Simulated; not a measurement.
Input and command of a calculation (plane waves; scalar-relativistic PAW potentials unless the input names others):

```yaml
crystal:
  lattice:
    - [2.6111138013, 0.0, 0.0]
    - [0.0, 2.6111138013, 0.0]
    - [0.0, 0.0, 5.2222276026]
  atoms:
    - { symbol: Be, position: [0.0025837792, -0.0052913157, 0.5024492358] }
    - { symbol: Be, position: [0.0025837792, -0.0052913157, 0.0024492358] }
    - { symbol: Ni, position: [0.4974162208, 0.5052913157, 0.2475507642] }
    - { symbol: Ni, position: [0.4974162208, 0.5052913157, 0.7475507642] }
basis:
  ecutwfc: 420
kpoints:
  mp_grid: { grid: [14, 14, 8] }
hamiltonian:
  xc: pbe
scf:
  occupations: { method: fixed }
  max_iter: 80
output:
  forces: true
  eigenvalues: true
  stress: true
```

```bash
dft run input.yaml --threads 1 --pin off --max-ram 2560MiB --backend cpu --events-out ev --progress --plain --runs-dir out
```

Abridged log:
```
Basis set: ecut = 420 eV, 701 PW (Γ), exchange–correlation on 36×36×72 points (8 copies of the dense FFT grid, shifted against one another)
Bands: 24, of which v1, the nominal top of the filled ones, is band 20 counted from 1 (19 counted from 0)
Symmetry: 2 space group operations
k-points: 788 of 1568 (time reversal used)
SCF iter   1: F=—  HF=-11866.682557 eV  |F-HF|=—  |Δ(HF+E_count)|=         —  Δρ=1.25e-2  dr2=2.44e-2  ethr=1.77e-3  ⟨swp⟩=4.2  Hψ=66669  notcnv=0  defer=1296
SCF iter   2: F=—  HF=-11866.691485 eV  |F-HF|=—  |Δ(HF+E_count)|=   8.93e-3  Δρ=2.01e-2  dr2=9.11e-2  ethr=6.09e-5  ⟨swp⟩=2.9  Hψ=42170  notcnv=0  defer=1573
SCF iter   3: F=—  HF=-11866.678612 eV  |F-HF|=—  |Δ(HF+E_count)|=   1.29e-2  Δρ=6.00e-3  dr2=7.24e-3  ethr=6.09e-5  ⟨swp⟩=3.5  Hψ=36932  notcnv=0  defer=1574
SCF iter   4: F=—  HF=-11866.677569 eV  |F-HF|=—  |Δ(HF+E_count)|=   1.04e-3  Δρ=1.09e-3  dr2=2.04e-4  ethr=1.81e-5  ⟨swp⟩=2.2  Hψ=26461  notcnv=0  defer=1576
SCF iter   5: F=—  HF=-11866.677543 eV  |F-HF|=—  |Δ(HF+E_count)|=   2.61e-5  Δρ=8.27e-5  dr2=8.06e-7  ethr=5.10e-7  ⟨swp⟩=2.2  Hψ=26387  notcnv=0  defer=145
SCF iter   6: F=—  HF=-11866.677569 eV  |F-HF|=—  |Δ(HF+E_count)|=   2.53e-5  Δρ=1.70e-5  dr2=6.11e-8  ethr=2.50e-10  ⟨swp⟩=5.8  Hψ=85340  notcnv=0
SCF iter   7: F=-11866.677568 eV  HF=-11866.677569 eV  |F-HF|=1.11e-9  |Δ(HF+E_count)|=   5.06e-9  Δρ=2.95e-6  dr2=1.43e-9  ethr=1.53e-10  ⟨swp⟩=2.7  Hψ=65232  notcnv=0
SCF 1 converged in 7 iterations: F = -11866.677568 eV  dr2 = 1.43e-9
SCF converged after 7 iterations
Free energy (F): -11866.677568 eV
Harris-Foulkes:  -11866.677569 eV  (|F-HF|=1.11e-9)
Internal energy: -11866.677568 eV  (E = F + TS)
E sigma→0 (E₀):  -11866.677568 eV
Fermi energy:    15.914631 eV
--- Forces (eV/Å), atoms counted from 1 ---
  atom   1  Be    -0.08719276     0.17924196    -0.16374988
  atom   2  Be    -0.08719276     0.17924196    -0.16374988
  atom   3  Ni     0.08719333    -0.17924261     0.16375085
  atom   4  Ni     0.08719333    -0.17924261     0.16375085
--- Stress (GPa, compression-positive) ---
        2.413421      -0.092909       0.059238
       -0.092909       2.336203      -0.118587
        0.059238      -0.118587      -3.489158
  P = ⅓ Tr σ = 0.4202 GPa (4.202 kbar)
```

What is wrong with this input?

The fault is fixed occupations on a metal: they fill the same number of bands at every k-point, while the true filling differs from point to point (scf.occupations: {"method": "gaussian", "width": 0.15} → {"method": "fixed"}, the first being the value of the sound run). Setting it back cures it. The run converged all the same, with an energy at zero smearing 36.00 meV/atom above the reference's, pressure 0.42 GPa, largest force 0.258 eV/Å, no gap on the mesh, so convergence alone doesn't show that an input is right. A reference run from the same start on usual settings converged with pressure 0.17 GPa, largest force 0.264 eV/Å, no gap on the mesh.

The run took 88 s on 1 thread of Arm Neoverse V1, on a shared host, peak memory 0.84 GiB.